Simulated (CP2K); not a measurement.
# CrCuO2 in CP2K: the effect of functional

Crystal: CrCuO2.

```
CELL_PARAMETERS angstrom
5.95290 0.00000 0.00000
5.21031 2.87918 0.00000
5.21031 1.34383 2.54633
ATOMIC_POSITIONS crystal
Cu 0.00000 0.00000 0.00000
Cr 0.50000 0.50000 0.50000
O 0.89208 0.89208 0.89208
O 0.10792 0.10792 0.10792
```

Alike in all runs:

- Program: CP2K 2026.2
- Task: single point
- Potentials or basis: GTH_POTENTIALS Cu GTH-PBE-q11, Cr GTH-PBE-q14; POTENTIAL_UZH O GTH-PBE-q6; TZVP-MOLOPT-SR-GTH, TZVP-MOLOPT-PBE-GTH basis
- Density cutoff: 11565 eV
- k mesh: 10 × 10 × 10
- Occupations: fermi-dirac, width 0.05 eV
- Spin: collinear spin, ferromagnetic start
- Starting moments: [0.6, 3.0, 0.0, 0.0] μB

Question: One run gave: pressure -1.3 GPa; largest force 0.29 eV/Å. Which functional did it use?
A. RPBE
B. PBE
C. PBEsol
D. LDA

Answer: C.

```tsv
functional	pressure (GPa)	largest force (eV/Å)
PBE	5.8	0.24
LDA	-6.4	0.34
PBEsol	-1.3	0.29
RPBE	10.3	0.19
```

Caveats: the basis of atomic orbitals isn't converged, which shifts pressures, moduli and gaps; only a ferromagnetic start was run, and an antiferromagnetic order may lie lower in energy; the potentials were made for another functional, which shifts forces and pressure (some runs).

Wall time of the runs with 4 atoms in the input: LDA single point, 9 min; PBEsol single point, 9.2 min; PBE single point, 9.2 min; RPBE single point, 9.3 min. They ran on one thread of Arm Neoverse V2. Launch command: `OMP_NUM_THREADS=1 cp2k.psmp -i crcuo2_scf.inp -o crcuo2_scf.out`. Each time covers all that its run computed. The hosts were shared with other jobs, which can slow a run.
